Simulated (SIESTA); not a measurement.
Runs of SIESTA 5.4.2 on CuO (Tenorite). The structure is monoclinic, space group C2/c (No. 15). Conventional cell: a = 4.684 Å, b = 3.423 Å, c = 5.129 Å, α = 90.00°, β = 99.54°, γ = 90.00°. Around Cu (site symmetry -1) lie 4 O at 1.95 to 1.96 Å. O (site symmetry 2) is surrounded by 4 Cu at 1.95 to 1.96 Å. 

```tsv
level	potentials or basis	energy shift	gap on the mesh (eV)	pressure (GPa)	largest force (eV/Å)
PBE	PseudoDojo 0.4 standard (PBE files), SZ (energy shift 0.01 Ry)	0.01 Ry	none	0.5	0.16
PBE	PseudoDojo 0.4 standard (PBE files), DZ (energy shift 0.01 Ry)	0.01 Ry	none	-7.0	0.21
BLYP	PseudoDojo 0.4 standard (PBE files), DZP (energy shift 0.002 Ry)	0.002 Ry	none	13.7	(b)
PBE	PseudoDojo 0.4 standard (PBE files), DZ (energy shift 0.002 Ry)	0.002 Ry	none	(c)	(a)
```

Alike in all rows: task band structure; no spin polarisation; cell as given; k mesh 10 × 10 × 5; smearing fermi-dirac 0.05 eV; grid cutoff 800 Ry.

Problem. Estimate the missing entries.

Solution. (a) 0.08; (b) 0.04; (c) 6.9.

Caveats: the basis of atomic orbitals isn't converged, which shifts pressures, moduli and gaps; the run has no spin polarisation; semilocal functionals often make such compounds metallic where correlation or magnetic order opens a gap, which also shifts bond lengths; the basis has no polarisation orbitals (some runs); semicore shells carry a single zeta, which can move pressures by several GPa and volumes by a few percent (some runs); short orbitals over semicore shells can move pressures by several GPa (some runs); the potentials were made for another functional, which shifts forces and pressure (some runs).

A gap of «none» marks a metal or a gap under the smearing width.

Wall times with 4 atoms in the input: PBE band structure (3 runs), 7.2 to 23 s each; BLYP band structure, 65 s. They ran on one thread of Arm Neoverse V1 or Arm Neoverse V2. The times give a sense of scale, and aren't a controlled comparison. The hosts were shared with other jobs, which can slow a run.
